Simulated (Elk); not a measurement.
Zr: equation of state with LDA

The system is Zr.

```
Zr
1.0
     3.23200    0.00000    0.00000
    -1.61600    2.79899    0.00000
     0.00000    0.00000    5.14700
Zr
2
Direct
  0.66667 0.33333 0.75000
  0.33333 0.66667 0.25000
```

```json
{
 "Program": "Elk 11.2.3 (patched build)",
 "Task": "equation of state",
 "Functional": "LDA",
 "Potentials or basis": "APW+lo converged",
 "rgkmax": "10",
 "k mesh": "9 × 9 × 5",
 "Occupations": "fermi-dirac, width 0.05 eV",
 "Spin": "no spin polarisation"
}
```

```yaml
Equilibrium_volume: "21.83 Å³/atom (rough: see the caveat)"
Bulk_modulus_at_fixed_shape_and_positions: 105 GPa (rough)
```

Energy against volume, from the lowest point:
```
volume (Å³/atom)  energy (meV/atom)
          21.884               0.00
          22.350               3.82
          22.815              13.55
          23.281              28.63
          23.746              48.62
          24.212              73.07
          24.678             101.62
```

All runs of the series together: 2.7 min on 4 threads of Arm Neoverse V2, on a shared host.

Caveat: the minimum lies near or beyond the end of the volumes run; the cell was scaled at fixed shape and fractional positions, which overstates the stiffness of a crystal with free parameters, most of all of layers and chains.
